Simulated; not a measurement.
RuN:

```xyz
2
Lattice="0.0000 2.2821 2.2821 2.2821 0.0000 2.2821 2.2821 2.2821 0.0000" Properties=species:S:1:pos:R:3 pbc="T T T"
Ru    0.0000    0.0000    0.0000
N     1.1411    1.1411    1.1411
```

The cell comes from a database or a generator and needn't be the stable form of this composition.

| Property | Result |
| --- | --- |
| Program | unnamed code |
| Task | relaxation of cell and atoms |
| Functional | HSEsol |
| Potentials or basis | built-in PAW |
| Cutoff | 420 eV (not typed: the program's choice for these potentials) |
| k mesh | 5 × 5 × 5 |
| Occupations | fermi-dirac, width 0.05 eV |
| Spin | no spin polarisation |

At the start: volume 11.89 Å³/atom.

Problem. How do energy, volume and symmetry change on relaxing?

Solution. It ends after 6 steps and the volume is 11.15 Å³/atom (-6.2 %); space group F-43m (No. 216, to 0.05 Å).

Step by step:
| step | energy change (eV) | largest force (eV/Å) | volume (Å³) |
| --- | --- | --- | --- |
| 1 | 0.0000 | 0.0000 | 23.77 |
| 2 | -0.0890 | 0.0000 | 22.33 |
| 3 | -0.0891 | 0.0000 | 22.30 |
| 4 | -0.0863 | 0.0000 | 22.30 |
| 5 | -0.0863 | 0.0000 | 22.29 |
| 6 | -0.0863 | 0.0000 | 22.29 |

Final structure:
```xyz
2
Lattice="0.0000 2.2338 2.2338 2.2338 0.0000 2.2338 2.2338 2.2338 0.0000" Properties=species:S:1:pos:R:3 pbc="T T T"
Ru    0.0000    0.0000    0.0000
N     1.1169    1.1169    1.1169
```

Caveat: the k mesh is coarse (spacing up to 0.48 Å⁻¹), so the values aren't converged, least of all with exact exchange; the plane-wave basis is chosen anew once the cell has moved, so the energies of steps on either side of that aren't comparable; the pressure holds a Pulay correction of +0.4 GPa for the finite cutoff; the PAW data sets come from PBE, with cores solved anew for the run's functional, which leaves a small shift of forces and pressure.

Time and hardware: the HSEsol cell relaxation behind this (2 atoms in its input) took 2.8 min of wall time on one NVIDIA H100 GPU, with 2 threads of AMD EPYC 7R13 (Zen 3). The host was shared with other jobs. The program was a development build.
